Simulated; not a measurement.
# BaS (rocksalt): zero-pressure volume and bulk modulus with revPBE + D3(BJ)

What volume and stiffness does revPBE + D3(BJ) give for BaS (rocksalt)?

Program: an electronic-structure code. Level of theory: DFT revPBE + D3(BJ), scalar-relativistic, plane waves, PAW. These are calculated values, not measurements.

## 1. The structure to begin with

Symmetry: Fm-3m, No. 225, cubic system. Conventional cell: a = 6.388 Å, b = 6.388 Å, c = 6.388 Å, α = 90.00°, β = 90.00°, γ = 90.00°. Ba (site symmetry m-3m) has 6 S at 3.19 Å in its first shell of neighbours. Around S (site symmetry m-3m) lie 6 Ba at 3.19 Å.

Structure file:

```cif
data_structure
_symmetry_space_group_name_H-M 'P 1'
_symmetry_Int_Tables_number 1
_cell_length_a 4.5166
_cell_length_b 4.5166
_cell_length_c 4.5166
_cell_angle_alpha 60.000
_cell_angle_beta 60.000
_cell_angle_gamma 60.000
_cell_volume 65.15
loop_
_atom_site_label
_atom_site_type_symbol
_atom_site_fract_x
_atom_site_fract_y
_atom_site_fract_z
_atom_site_occupancy
Ba1 Ba 0.50000 0.50000 0.50000 1
S1 S 0.00000 0.00000 0.00000 1
```

At PBE, an earlier run found 0.84 GPa for this cell of 32.576 Å³/atom (6×6×6 mesh), gap on the mesh 2.21 eV.

## 2. At the given cell

The input, input.yaml:

```yaml
crystal:
  lattice:
    - [0.0, 3.193750825, 3.193750825]
    - [3.193750825, 0.0, 3.193750825]
    - [3.193750825, 3.193750825, 0.0]
  atoms:
    - { symbol: Ba, position: [0.5, 0.5, 0.5] }
    - { symbol: S, position: [0.0, 0.0, 0.0] }
basis:
  ecutwfc: 420
  ecutrho_ratio: 4
kpoints:
  mp_grid: { grid: [6, 6, 6] }
hamiltonian:
  xc: revpbe
  dispersion: d3bj
scf:
  occupations: { method: gaussian, width: 0.05 }
output:
  forces: true
  stress: true
  eigenvalues: true
```

Command:

```
$ dft run input.yaml --threads 4 --pin off --max-ram 8192MiB --backend cpu --events-out ev --progress --plain --runs-dir out
```

The runs that follow: A step to a new volume; A step to a new volume; Volume × 0.98 of the new zero; Volume × 1.02 of the new zero; Volume × 0.96 of the new zero; Volume × 1.04 of the new zero.

**Question.** What will these runs give? Wanted: V0; B0; gap on the mesh; dispersion energy.

The runs gave:

| quantity | value |
| --- | --- |
| V0 | 32.141 Å³/atom |
| B0 | 43 GPa |
| gap on the mesh | 2.30 eV |
| dispersion energy | -495 meV/atom |
| time in all | 3.7 s |

What this shows: revPBE + D3(BJ) puts the minimum at 32.14 Å³/atom, -1.3 % from the cell given, which stood at 0.8 GPa under PBE, with a bulk modulus of 43 GPa. Against the measured lattice constant a of BaS, 6.387 Å (quoted in “High temperature equilibrium of 3D and 2D chalcogenide perovskites”, 2022, arxiv:2212.01429), the calculated 6.359 Å is off by -0.4 %. The calculation is for 0 K without zero-point motion. The PAW datasets were made for PBE.

**Sources of the measured values.**

Barium sulfide (BaS), rock-salt phase: experimental values

The values concern crystalline BaS in the rock-salt structure (Fm-3m), the stable form at ambient pressure. All except the X-ray emission energy are compiled in reference works and serve as general benchmarks, not as fine tests.

The cubic cell edge is 6.3875 Å at 294.15 K [5]; other compiled values are 6.384 Å [3] and 6.39 Å [4]. Thermal expansion makes the room-temperature edge larger than that of a static lattice at zero kelvin, by roughly 0.01–0.02 Å, and zero-point motion adds a smaller expansion. The compiled density is 4.25 g/cm³ [14], slightly below the value of about 4.3 g/cm³ that the cell edge implies.

The standard enthalpy of formation from the elements is −460.2 kJ/mol at 298 K [7], also compiled as −460 kJ/mol [8] and −460.0 kJ/mol [9]. The standard entropy is 78.2 ± 1.3 J/(K mol) at 298 K [1], with the same central value in a second work [2]. The molar heat capacity Cp is 49.4 J/(K mol) at 298.15 K [12].

At 2 K, the indirect gap from the valence band at Γ to the conduction band at X is 3.806 eV, and the direct gaps are 3.941 eV at X and 5.229 eV at Γ [3]. These are optical energies, probably of excitonic structures, so the corresponding quasiparticle gaps should be somewhat larger. A band gap of 3.78 eV is also compiled [11]. The excitonic absorption edge, read at the point of maximum slope, lies at approximately 4 eV [10]. Exciton binding places such an edge below the corresponding quasiparticle gap, and zero-point motion is expected to lower it further relative to a static-lattice calculation.

For the infrared-active mode, one work gives TO and LO wavenumbers of 158 and 230 cm⁻¹ [6], another 150 and 246 cm⁻¹ from infrared reflection [3]. The LO–TO splitting is thus 72 or 96 cm⁻¹. The static dielectric constant from infrared reflection is 11.3 [3].

In soft X-ray emission at the S L2,3 edge, a feature at about 147.1 ± 0.1 eV is assigned to emission involving bands derived from Ba 5p, after alignment of the measured and calculated energy scales [15]. The sample was commercial 99.7% powder, pressed on carbon tape and handled without air exposure. This is an absolute emission energy, not a depth below the valence band maximum.

Three values call for caution. A doublet splitting of 0.17 eV at the absorption edge is ascribed to the Γ exciton [10], but the edge lies near the direct gap at X, far below that at Γ, so the label is doubtful. An old cohesive energy of 226 kcal/mol, relative to neutral atoms [16], exceeds the roughly 220 kcal/mol implied by the formation enthalpy and usual atomization data. The dielectric constant of 19.27 at 1 MHz [13] is an old value, well above the later 11.3, and is unsuitable as a benchmark.

Sources

[1] a printed reference work, on thermochemical data of barium and beryllium compounds
[2] a printed reference work, on standard thermodynamic properties of inorganic substances
[3] a printed reference work, on optical properties of alkaline earth chalcogenide phosphors
[4] a printed reference work, on common cubic crystal structures and lattice constants
[5] a printed reference work, on lattice parameters of rock-salt type crystals
[6] a printed reference work, on refractive indices and optical phonon modes of crystals
[7] a printed reference work, on standard thermochemical data of inorganic substances
[8] a printed reference work, on thermodynamic functions of common elements and compounds
[9] a printed reference work, on standard thermodynamic data of inorganic compounds
[10] a printed reference work, on vacuum ultraviolet spectra of alkaline-earth sulphides
[11] a printed reference work, on electroluminescence in alkaline earth sulphide phosphors
[12] a printed reference work, on standard thermochemical properties of inorganic substances
[13] a printed reference work, on properties of refractory silicides, sulfides and tellurides
[14] a printed reference work, on physical properties of inorganic compounds
[15] "Satellite-Dominated Sulfur L2,3 X-ray Emission of Alkaline Earth Metal Sulfides" (2023, doi:10.1021/acsomega.2c07228)
[16] a printed reference work, on cohesive energies of ionic crystals

From “High temperature equilibrium of 3D and 2D chalcogenide perovskites”, 2022, arxiv:2212.01429, for a bulk crystal of BaS: lattice constant a 6.387 Å.

Cost: 8 of the runs behind this (inputs of 2 atoms) needed 0.46 to 0.54 s of wall time each (median 0.53 s), on 4 threads of Arm Neoverse V1. Among them: PBE single point, 0.46 s. The hosts were shared with other jobs. The program was a development build.
